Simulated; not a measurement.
Cu:

```
Cu
1.0
    -1.44279    1.44279    1.37608
     1.44279   -1.44279    1.37608
     1.44279    1.44279   -1.37608
Cu
1
Direct
  0.00000 0.00000 0.00000
```

This isn't the form of Cu at room conditions, which is fcc.

Base run:

```yaml
Program: an electronic-structure code
Functional: r2SCAN
Potentials_or_basis: all-electron LAPW, scalar-relativistic
Cutoff: 322 eV
Density_cutoff: 1288 eV
Basis_error_allowed: 0.001 eV/atom
k_mesh: 13 × 13 × 13
Occupations: fermi-dirac, width 0.05 eV
Spin: no spin polarisation
```

Its results: pressure 0.2 GPa.

Problem. The run is repeated on the same cell with these changes: functional from r2SCAN to LDA. What comes out?

Solution. Pressure -7.8 GPa.

Not every run made on this cell is shown here.

Wall-clock times: LDA band structure, 4.9 s; r2SCAN band structure, 5.7 s. They ran on one thread of AMD EPYC 9R45 (Zen 5). This isn't a like-for-like benchmark. The hosts were shared with other jobs. The program was a development build.
